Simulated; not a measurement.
## TiPd3: distorted cells

Level of theory: DFT PBE, scalar-relativistic, plane waves, PAW.

Plane waves to 420 eV, a k mesh through Γ of 12×12×12 on the computed 4-atom cell and Gaussian smearing (0.10 eV); no spin polarisation.

Reference cell:

```
CELL_PARAMETERS angstrom
3.82000 0.00000 0.00000
0.00000 3.82000 0.00000
0.00000 0.00000 3.82000
ATOMIC_POSITIONS crystal
Ti 0.00000 0.00000 0.00000
Pd 0.00000 0.50000 0.50000
Pd 0.50000 0.00000 0.50000
Pd 0.50000 0.50000 0.00000
```

Each variant moves atoms of this cell by the vectors given, if any (Å), and then applies a symmetric strain (tensor components, Cartesian axes). The reference cell isn't relaxed at this level. Energies are per atom at zero smearing, counted from the lowest variant. Pressure is positive in compression.

1. strain (xx yy zz yz xz xy, %) 3.96 3.96 3.96 0.00 0.00 0.00
2. strain (xx yy zz yz xz xy, %) -3.23 -3.23 -3.23 0.00 0.00 0.00
3. strain (xx yy zz yz xz xy, %) 2.11 2.11 2.11 0.00 0.00 0.00

| result | ΔE (meV/atom) | P (GPa) |
| --- | --- | --- |
| A | 0.0 | 3.50 |
| B | 325.0 | 50.57 |
| C | 7.4 | -5.82 |

Problem. Which variant gave which result?

Solution. A is 3, B is 2, C is 1. The pressure falls as the cell grows: from the smallest volume to the largest the variants are 2, 3, 1.

Run times: 3 timed runs behind this (PBE single point; inputs of 4 atoms) needed 4 to 4.8 s of wall time each, on one thread (processor not recorded). Launch command: `dft run input.yaml --threads 1 --pin off --max-ram 1331MiB --backend cpu --events-out ev --progress --plain --runs-dir out`. The program was a development build.
